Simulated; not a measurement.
Input and command of a calculation (plane waves; scalar-relativistic PAW potentials unless the input names others):

```yaml
crystal:
  lattice:
    - [3.1949994955, 0.0, 0.0]
    - [-1.5974997478, 2.7669507282, 0.0]
    - [0.0, 0.0, 5.303]
  atoms:
    - { symbol: Li, position: [0.6666666667, 0.3333333333, 0.391] }
    - { symbol: Li, position: [0.3333333333, 0.6666666667, 0.609] }
    - { symbol: Mn, position: [0.0, 0.0, 0.0], spin: 4.6 }
    - { symbol: O, position: [0.3333333333, 0.6666666667, 0.249], spin: 0.15 }
    - { symbol: O, position: [0.6666666667, 0.3333333333, 0.751], spin: 0.15 }
kpoints:
  mp_grid: { grid: [12, 12, 6] }
hamiltonian:
  xc: pbe
  pseudopotentials: { kind: nc, accuracy: standard }
  hubbard: { sites: [{ species: Mn, l: d, u_eff: 1.0 }], double_counting: amf }
scf:
  occupations: { method: gaussian, width: 0.02 }
output:
  forces: true
  eigenvalues: true
  stress: true
magnetization:
  spin_polarized: true
```

```bash
dft run input.yaml --threads 1 --pin off --max-ram 2560MiB --backend cpu --events-out ev --progress --plain --runs-dir out
```

Abridged log:
```
Basis set: ecut = 1306.14654 eV, 5083 PW (Γ), exchange–correlation on 80×80×128 points (8 copies of the dense FFT grid, shifted against one another)
Bands: 24, of which v1, the nominal top of the filled ones, is band 17 counted from 1 (16 counted from 0)
Symmetry: 12 space group operations
k-points: 100 of 864
SCF iter   1: F=—  HF=-4263.724404 eV  |F-HF|=—  |Δ(HF+E_count)|=         —  Δρ=2.27e-1 (↑1.09e-1 ↓2.27e-1) dr2=4.65e1  dr2_m=3.05e0  M=3.689 μB ∫|m|=3.689 μB  β_m=0.30  ethr=3.10e-3  ⟨swp⟩=5.8  Hψ=22444  notcnv=0
spin=Collinear: Kerker preconditioning applied to the charge; magnetization (m = ρ↑ − ρ↓) channel mixes plain (no charge-response kernel on spin).
SCF iter   2: F=—  HF=-4259.520839 eV  |F-HF|=—  |Δ(HF+E_count)|=    4.20e0  Δρ=6.51e-2 (↑6.51e-2 ↓5.40e-2) dr2=1.34e0  dr2_m=1.19e0  M=5.000 μB ∫|m|=5.000 μB  β_m=0.30  ethr=3.10e-3  ⟨swp⟩=3.0  Hψ=11699  notcnv=0  defer=490
spin=Collinear: Resta preconditioning applied to the charge; magnetization (m = ρ↑ − ρ↓) channel mixes plain (no charge-response kernel on spin).
SCF iter   3: F=—  HF=-4259.485204 eV  |F-HF|=—  |Δ(HF+E_count)|=   3.56e-2  Δρ=4.53e-2 (↑4.53e-2 ↓3.62e-2) dr2=4.78e-1  dr2_m=6.00e-1  M=5.000 μB ∫|m|=5.000 μB  β_m=0.30  ethr=3.10e-3  ⟨swp⟩=2.2  Hψ=6821  notcnv=0  defer=451
SCF iter   4: F=—  HF=-4259.499669 eV  |F-HF|=—  |Δ(HF+E_count)|=   1.45e-2  Δρ=2.98e-2 (↑2.98e-2 ↓2.55e-2) dr2=7.86e-2  dr2_m=2.98e-1  M=5.000 μB ∫|m|=5.000 μB  β_m=0.30  ethr=1.45e-3  ⟨swp⟩=2.1  Hψ=7681  notcnv=0  defer=452
SCF iter   5: F=—  HF=-4259.556955 eV  |F-HF|=—  |Δ(HF+E_count)|=   5.73e-2  Δρ=1.97e-2 (↑1.87e-2 ↓1.97e-2) dr2=1.02e-2  dr2_m=1.55e-1  M=5.000 μB ∫|m|=5.000 μB  β_m=0.30  ethr=2.38e-4  ⟨swp⟩=2.1  Hψ=7497  notcnv=0  defer=452
Mixer restart at iter 5: flushing history
spin-set hold released at iteration 5 (site moments contracting): the magnetisation degrees of freedom join the quasi-Newton model from the next iteration; the mixer history was flushed
SCF iter   6: F=—  HF=-4259.588966 eV  |F-HF|=—  |Δ(HF+E_count)|=   3.20e-2  Δρ=1.42e-2 (↑1.34e-2 ↓1.42e-2) dr2=3.76e-3  dr2_m=8.03e-2  M=5.000 μB ∫|m|=5.000 μB  β_m=0.65  ethr=3.09e-5  ⟨swp⟩=2.2  Hψ=7402  notcnv=0  defer=452
SCF iter   7: F=—  HF=-4259.627523 eV  |F-HF|=—  |Δ(HF+E_count)|=   3.86e-2  Δρ=1.41e-3 (↑1.15e-3 ↓1.41e-3) dr2=2.37e-3  dr2_m=1.59e-4  M=5.000 μB ∫|m|=5.001 μB  β_m=0.56  ethr=1.14e-5  ⟨swp⟩=2.5  Hψ=10080  notcnv=0  defer=452
SCF iter   8: F=—  HF=-4259.627237 eV  |F-HF|=—  |Δ(HF+E_count)|=   2.86e-4  Δρ=3.54e-4 (↑3.54e-4 ↓3.40e-4) dr2=1.62e-4  dr2_m=2.01e-5  M=5.000 μB ∫|m|=5.001 μB  β_m=0.78  ethr=7.19e-6  ⟨swp⟩=2.1  Hψ=6514  notcnv=0  defer=452
SCF iter   9: F=—  HF=-4259.627378 eV  |F-HF|=—  |Δ(HF+E_count)|=   1.42e-4  Δρ=1.39e-4 (↑1.13e-4 ↓1.39e-4) dr2=3.74e-5  dr2_m=8.46e-7  M=5.000 μB ∫|m|=5.001 μB  β_m=0.89  ethr=4.91e-7  ⟨swp⟩=2.0  Hψ=6126  notcnv=0  defer=452
SCF iter  10: F=—  HF=-4259.627571 eV  |F-HF|=—  |Δ(HF+E_count)|=   1.92e-4  Δρ=3.69e-5 (↑3.69e-5 ↓3.21e-5) dr2=1.92e-6  dr2_m=4.84e-8  M=5.000 μB ∫|m|=5.001 μB  β_m=0.95  ethr=1.13e-7  ⟨swp⟩=2.0  Hψ=6444  notcnv=0  defer=452
SCF iter  11: F=—  HF=-4259.627572 eV  |F-HF|=—  |Δ(HF+E_count)|=   1.10e-6  Δρ=2.78e-5 (↑2.78e-5 ↓9.77e-6) dr2=4.33e-7  dr2_m=5.31e-8  M=5.000 μB ∫|m|=5.001 μB  β_m=0.86  ethr=5.83e-9  ⟨swp⟩=2.1  Hψ=7012  notcnv=0  defer=452
SCF iter  12: F=-4259.627572 eV  HF=-4259.627572 eV  |F-HF|=4.58e-9  |Δ(HF+E_count)|=   3.87e-8  Δρ=2.78e-6 (↑2.47e-6 ↓2.78e-6) dr2=9.34e-9  dr2_m=6.03e-10  M=5.000 μB ∫|m|=5.001 μB  ethr=3.03e-10  ⟨swp⟩=10.3  Hψ=23664  notcnv=0
SCF 1 converged in 12 iterations: F = -4259.627572 eV  dr2 = 9.34e-9
SCF converged after 12 iterations
Magnetization: 5.0000 μB (19.0000 up, 14.0000 down)
Absolute magnetization: 5.0012 μB (∫|ρ↑−ρ↓|)
Spin contamination: 0.0040 ħ² per cell (⟨S²⟩ above its minimum at these occupations)
Per-site moments (μB) at R_I (Å): [(0.00528700, 0.78749549), (0.00528700, 0.7874955), (4.21644438, 0.93577097), (0.13308439, 0.7874955), (0.13308439, 0.78749549)]
Free energy (F): -4259.627572 eV
Harris-Foulkes:  -4259.627572 eV  (|F-HF|=4.58e-9)
Internal energy: -4259.627572 eV  (E = F + TS)
E sigma→0 (E₀):  -4259.627572 eV
Fermi energy:    9.163899 eV
DFT+U double counting: amf (around mean field; hamiltonian.hubbard.double_counting)
--- Forces (eV/Å), atoms counted from 1 ---
  atom   1  Li     0.00000000     0.00000000    -0.93005540
  atom   2  Li     0.00000000     0.00000000     0.93005540
  atom   3  Mn     0.00000000     0.00000000     0.00000000
  atom   4  O      0.00000000     0.00000000     0.03748483
  atom   5  O      0.00000000     0.00000000    -0.03748483
--- Stress (GPa, compression-positive) ---
        0.353752       0.000000       0.000000
        0.000000       0.353752       0.000000
        0.000000       0.000000      -1.210337
  P = ⅓ Tr σ = -0.1676 GPa (-1.676 kbar)
Occupation matrices written to <dir>
```

Apart from outputs and empty bands, the input differs from a reference run on usual settings in hamiltonian.pseudopotentials: not typed → {"kind": "nc", "accuracy": "standard"}; hamiltonian.hubbard: not typed → {"sites": [{"species": "Mn", "l": "d", "u_eff": 1.0}], "double_counting": "amf"}; basis.ecutwfc: 420 → not typed. The reference, at the same geometry (not necessarily relaxed), gave pressure 0.06 GPa, largest force 0.933 eV/Å, gap on the mesh 1.23 eV. This run converged in 12 SCF iterations (reference: 12) with a total energy on another zero, pressure -0.17 GPa, largest force 0.930 eV/Å, gap on the mesh 1.42 eV.

Moments start parallel, and another magnetic order may lie lower.

The run took 2.5 min on 1 thread of Intel(R) Xeon(R) Processor @ 2.50GHz (Skylake/Cascade Lake), on a shared host, peak memory 1.2 GiB.